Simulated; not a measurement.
## Two-dimensional strain map in MoN

Theory: DFT PBEsol, scalar-relativistic, plane waves, PAW. Cutoff 420 eV, Γ-centred 18×18×16 k-points, Gaussian smearing of 0.15 eV. No spin polarisation. Energies are free energies at this smearing, counted from the undisturbed cell; pressure is positive in compression.

The undisturbed cell (as given, not relaxed at this level; it stands at -13.7 GPa, and it needn't be the usual structure):

```yaml
crystal:
  lattice:
    - [2.88584, 0.00000, 0.00000]
    - [-1.44292, 2.49921, 0.00000]
    - [0.00000, 0.00000, 2.85608]
  atoms:
    - { symbol: Mo, position: [0.00000, 0.00000, 0.00000] }
    - { symbol: N, position: [0.66667, 0.33333, 0.50000] }
```

The cell is strained by p along both x and y and by q along z, fractional coordinates fixed. Points are written (p, q). At -14 GPa the given cell is far from its own equilibrium, so these figures belong to a strongly strained crystal.

Energy above the undisturbed cell in meV/atom (a dash: not computed):

| p \ q | -0.050 | 0.000 | 0.050 |
| --- | --- | --- | --- |
| -0.050 | 151.3 | 48.4 | ? |
| 0.000 | ? | 0.0 | 96.3 |
| 0.050 | 139.8 | 187.7 | – |

(1) Fill in the withheld energies.

Answers

(1) (-0.050, 0.050): 74.5; (0.000, -0.050): 14.9.

Timing: 8 of the runs behind this (PBEsol single point; inputs of 2 atoms) took 8.6 to 16 s of wall time each (median 10 s), on one thread (processor not recorded). Launch command: `dft run input.yaml --threads 1 --pin off --max-ram 1228MiB --backend cpu --events-out ev --progress --plain --runs-dir out`. The program was a development build.
